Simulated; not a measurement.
I need a phonon calculation by linear response of HfTc, space group Pm-3m. Use the DFT code, driven from Python. Settings: PBEsol, PAW, the default cutoff (500 eV here), 10×10×10 k-points, Fermi-Dirac smearing of 0.15 eV.

Input file `POSCAR_hftc`:
```text
HfTc
1.0
   3.27000000    0.00000000    0.00000000
   0.00000000    3.27000000    0.00000000
   0.00000000    0.00000000    3.27000000
Hf Tc
1 1
Direct
   0.00000000    0.00000000    0.00000000
   0.50000000    0.50000000    0.50000000
```

`hftc.py`
```python
from pathlib import Path
import argparse

import dft as az
from ase.io import read
import numpy as np

parser = argparse.ArgumentParser(description="DFPT phonons of HfTc.")
parser.add_argument("--filling", required=True, help="how the bands are filled")
parser.add_argument("--sigma", type=float, required=True, help="smearing width (eV)")
parser.add_argument("--kmesh", type=int, nargs=3, required=True, help="k-point sampling")
args = parser.parse_args()


def main() -> None:
    atoms = read("POSCAR_hftc", format="vasp")
    crystal = az.Crystal.from_ase(atoms)

    calculation = (
        crystal.calculation()
        .functional(az.Functional.PBESOL)
        .occupations(args.filling, width=args.sigma)
        .pseudopotentials("paw")
        .kpoints(*args.kmesh)
        .phonons("dfpt", points=[(0, 0, 0), (0.5, 0, 0), (0.5, 0.5, 0)])
    )
    out = calculation.run(threads=1, backend="cpu", runs_dir="runs")
    ph = out.phonons

    for q in ph.qpoints:
        print("q =", np.round(q.q_frac, 3), "1/cm:", " ".join(f"{w:.1f}" for w in q.omega_inv_cm))


if __name__ == "__main__":
    main()
```

Output of `python hftc.py --filling fermi_dirac --sigma 0.15 --kmesh 10 10 10`:
```text
DeckWarning: basis.ecutwfc = 500 eV, auto-derived from the records' recommended cutoffs: set by Tc (normal level)
q = [0. 0. 0.] 1/cm: -0.0 -0.0 0.0 173.7 173.7 173.7
q = [0.5 0.  0. ] 1/cm: 82.9 82.9 133.6 133.6 166.9 189.5
q = [0.5 0.5 0. ] 1/cm: 102.5 129.6 129.6 180.7 180.9 180.9
```
(Warnings from the package without file and line.)

The cell isn't relaxed first, so the values belong to this volume. Spin-orbit coupling, which matters for elements this heavy, is left out. The structure is a deposited one; some such entries were measured under pressure or heat, so a shift against it needn't be the functional's error alone. The structure is taken as given; imaginary modes can come from an unrelaxed or unstable start. Phonons of metals also depend on mesh and smearing. The whole script took 2.5 min on 1 thread of Arm Neoverse V2, with other jobs on the host, peak memory 1 GiB.
